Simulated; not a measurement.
# LaBi: a run for the field gradients

```yaml
crystal:
  lattice:
    - [0.0, 3.2825, 3.2825]
    - [3.2825, 0.0, 3.2825]
    - [3.2825, 3.2825, 0.0]
  atoms:
    - { symbol: La, position: [0.0, 0.0, 0.0] }
    - { symbol: Bi, position: [0.5, 0.5, 0.5] }
kpoints:
  mp_grid: { grid: [7, 7, 7] }
scf:
  max_iter: 100
hamiltonian:
  xc: pbe
  pseudopotentials: { kind: paw }
output:
  forces: true
  stress: true
  populations: true
  efg:
    quadrupole_moments_barn: { La: 0.206, Bi: -0.516 }
    contact_densities: true
```

```sh
dft run input.yaml --threads 1 --pin off --max-ram 2560MiB --backend cpu --events-out ev --progress --plain --runs-dir out
```

Q: Does this calculation finish, and if not, why?

A: The input was rejected before any iteration. The input holds no occupation method. The program says:

```
Error: YAML parse error: `scf.occupations.method` is required: fixed only where the cell keeps a band gap throughout the run, explicit beside scf.occupations.values (under evaluate: without them), else a smearing such as fermi_dirac (scf.occupations.width is optional; its entry in the input reference gives the default)
```

Against a sound input the change was `scf.occupations`: {method: fermi_dirac, width: 0.05} → not typed; `scf.max_iter`: not typed → 100.
